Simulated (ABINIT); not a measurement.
A run of ABINIT 10.8.3 (patched build):

The input run.abi:

```
ndtset 4

pp_dirpath "./"
pseudos "Ir.GGA_PBE-dft.xml, Cr.GGA_PBE-dft.xml"

acell 3*1.0
rprim
     7.2076751128     0.0000000000     0.0000000000
     0.0000000000     7.2076751128     0.0000000000
     0.0000000000     0.0000000000     7.2076751128
ntypat 2
znucl 77 24
natom 4
typat 1 1 1 2
xred
            1/2            0.0            1/2
            1/2            1/2            0.0
            0.0            1/2            1/2
            0.0            0.0            0.0

ecut 14.0
pawecutdg 28.0
pawxcdev 0

kptopt 2
ngkpt 4 4 4
nshiftk 1
shiftk 0.0 0.0 0.0

ixc -116133

nband 41
occopt 3
tsmear 0.136 eV

nsppol 2
spinat
     0.0000000000     0.0000000000     0.6000000000
     0.0000000000     0.0000000000     0.6000000000
     0.0000000000     0.0000000000     0.6000000000
     0.0000000000     0.0000000000     3.0000000000
nsym 1

usepawu 1
lpawu 2 -1
upawu 4.0 0.0 eV
jpawu 0.0 0.0 eV
dmatpuopt 3

nstep 120
tolvrs 1.0e-9

prteig 0
prtebands 0
prtden 0
prtwf 0

irdwfk 1
macro_uj 4
pawujat 1
pawujv1 -0.15 eV
pawujv2 -0.05 eV
pawujv3 0.05 eV
pawujv4 0.15 eV
```

gs.abi

```
pp_dirpath "./"
pseudos "Ir.GGA_PBE-dft.xml, Cr.GGA_PBE-dft.xml"

acell 3*1.0
rprim
     7.2076751128     0.0000000000     0.0000000000
     0.0000000000     7.2076751128     0.0000000000
     0.0000000000     0.0000000000     7.2076751128
ntypat 2
znucl 77 24
natom 4
typat 1 1 1 2
xred
            1/2            0.0            1/2
            1/2            1/2            0.0
            0.0            1/2            1/2
            0.0            0.0            0.0

ecut 14.0
pawecutdg 28.0
pawxcdev 0

kptopt 2
ngkpt 4 4 4
nshiftk 1
shiftk 0.0 0.0 0.0

ixc -116133

nband 41
occopt 3
tsmear 0.136 eV

nsppol 2
spinat
     0.0000000000     0.0000000000     0.6000000000
     0.0000000000     0.0000000000     0.6000000000
     0.0000000000     0.0000000000     0.6000000000
     0.0000000000     0.0000000000     3.0000000000
nsym 1

usepawu 1
lpawu 2 -1
upawu 4.0 0.0 eV
jpawu 0.0 0.0 eV
dmatpuopt 3

nstep 120
tolvrs 1.0e-9

prteig 0
prtebands 0
prtden 0
```

Potentials or basis: unnamed-code PAW PBE default generated set, frozen core.

Command:

```console
$ abinit gs.abi > log 2>&1
$ ln -s gso_WFK runi_DS1_WFK
$ ln -s gso_WFK runi_DS2_WFK
$ ln -s gso_WFK runi_DS3_WFK
$ ln -s gso_WFK runi_DS4_WFK
$ abinit run.abi > log 2>&1
$ lruj runo_DS1_LRUJ.nc runo_DS2_LRUJ.nc runo_DS3_LRUJ.nc runo_DS4_LRUJ.nc > lruj.log 2>&1
```

Hardware: 1 thread of Arm Neoverse V2, on a shared host.

Q: Estimate the wall time of this run.

A: It took 37 min on 1 thread of Arm Neoverse V2, with other jobs on the host, peak memory 0.43 GiB. Counts: scf iterations 126, mpi ranks 1, k points 36, bands 41, plane waves 946.
